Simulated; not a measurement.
VSb2:

```xyz
6
Lattice="-3.2769 3.2769 2.8183 3.2769 -3.2769 2.8183 3.2769 3.2769 -2.8183" Properties=species:S:1:pos:R:3 pbc="T T T"
Sb    1.0203    2.2566    2.8183
Sb    2.2566   -1.0203    2.8183
Sb    2.2566    1.0203    0.0000
Sb    1.0203    4.2972    0.0000
V     0.0000    0.0000    4.2274
V     0.0000    0.0000    1.4091
```

```yaml
Program: an electronic-structure code
Task: single point
Functional: PBEsol
Potentials_or_basis: built-in PAW
Cutoff: "420 eV (not typed: the program's choice for these potentials)"
k_mesh: 6 × 6 × 6
Occupations: fermi-dirac, width 0.05 eV
Spin: collinear spin, ferromagnetic start
Starting_moments: "[0.0, 0.0, 0.0, 0.0, 2.0, 2.0] μB"
```

On this cell: pressure -3.5 GPa; largest force 0.171 eV/Å; net moment 0.00 μB per cell; band gap on the k mesh none (metal or under the smearing width).

The same run follows on a disturbed copy (atoms moved at random, drawn with an rms of 0.05 Å):

```
Sb V
1.0
    -3.27690    3.27690    2.81830
     3.27690   -3.27690    2.81830
     3.27690    3.27690   -2.81830
Sb V
4 2
Direct
  0.84506 0.65746 0.49960
  0.35646 0.84701 0.20089
  0.16234 0.34832 0.50016
  0.65984 0.15938 0.80678
  0.74740 0.75228 0.99826
  0.24892 0.25156 0.00272
```

Question: What does the disturbed cell give?

Answer: The energy (extrapolated to zero smearing) moves by +8.5 meV/atom; pressure -3.3 GPa; largest force 0.893 eV/Å; net moment 0.00 μB per cell; band gap on the k mesh none (metal or under the smearing width).

Forces on the atoms (eV/Å):
```
Sb   0.074  0.024  0.050
Sb  -0.350 -0.821  0.023
Sb   0.003  0.029 -0.120
Sb   0.553  0.441 -0.103
V   -0.067  0.262  0.104
V   -0.213  0.066  0.046
```

Stress tensor (GPa, compression positive):
```
-2.57  0.51 -0.11
 0.51 -2.61  0.00
-0.11  0.00 -4.69
```

Caveats: the PAW data sets come from PBE, with cores solved anew for the run's functional, which leaves a small shift of forces and pressure; the starting moments weren't kept.

Cost: of two timed runs behind this (PBEsol single point; inputs of 6 atoms), the shorter took 39 s of wall time and the longer 4.1 min, on 2 threads of Arm Neoverse N1. Launch command: `dft run input.yaml --threads 2 --pin off --max-ram 5632MiB --backend cpu --events-out ev --progress --plain --runs-dir out`. The hosts were shared with other jobs. The program was a development build.
